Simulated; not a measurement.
Input and command of a plane-wave DFT calculation:

```yaml
crystal:
  lattice:
    - [3.9281283309, -6.8037178478, 0.0]
    - [-3.9281283309, -6.8037178478, 0.0]
    - [0.0, -4.5358118985, -6.4317334691]
  atoms:
    - { symbol: In, position: [0.0002947312, 0.0002947312, 0.4991158064] }
    - { symbol: Al, position: [0.5002947312, 0.0002947312, 0.4991158064] }
    - { symbol: In, position: [0.0002947312, 0.5002947312, 0.4991158064] }
    - { symbol: Al, position: [0.5002947312, 0.5002947312, 0.4991158064] }
    - { symbol: Ga, position: [0.5000700919, 0.5000700919, 0.9997897242] }
    - { symbol: Ga, position: [7.00919e-05, 0.5000700919, 0.9997897242] }
    - { symbol: Ga, position: [0.5000700919, 7.00919e-05, 0.9997897242] }
    - { symbol: Ga, position: [7.00919e-05, 7.00919e-05, 0.9997897242] }
    - { symbol: P, position: [0.6221584174, 0.6221584174, 0.6335247477] }
    - { symbol: P, position: [0.1221584174, 0.6221584174, 0.6335247477] }
    - { symbol: P, position: [0.6221584174, 0.1221584174, 0.6335247477] }
    - { symbol: P, position: [0.1221584174, 0.1221584174, 0.6335247477] }
    - { symbol: P, position: [0.1274757594, 0.1274757594, 0.1175727218] }
    - { symbol: P, position: [0.6274757594, 0.1274757594, 0.1175727218] }
    - { symbol: P, position: [0.1274757594, 0.6274757594, 0.1175727218] }
    - { symbol: P, position: [0.6274757594, 0.6274757594, 0.1175727218] }
basis:
  ecutwfc: 420
kpoints:
  mp_grid: { grid: [6, 6, 4] }
hamiltonian:
  xc: pbesol
scf:
  occupations: { method: gaussian, width: 0.02 }
output:
  forces: true
  stress: true
  eigenvalues: true
relax:
  adjacent_minimum: "off"
  f_tol: 0.015
  max_steps: 60
  cell: { stress_tol: 0.15 }
```

```bash
dft run input.yaml --threads 2 --pin off --max-ram 5120MiB --backend cpu --events-out ev --progress --plain --runs-dir out
```

Processor: Intel(R) Xeon(R) Platinum 8259CL CPU @ 2.50GHz (Skylake/Cascade Lake), 2 threads, on a host shared with other jobs.

Problem. How long does it run, and how much memory does it take?

Solution. About 8.5 min on 2 threads of Intel(R) Xeon(R) Platinum 8259CL CPU @ 2.50GHz (Skylake/Cascade Lake), with other jobs on the host, peak memory 1.8 GiB. It solves 78 bands at 76 k points (the mesh reduced by symmetry) with about 6735 plane waves (on the last cell), in 29 SCF iterations over 5 ionic steps.
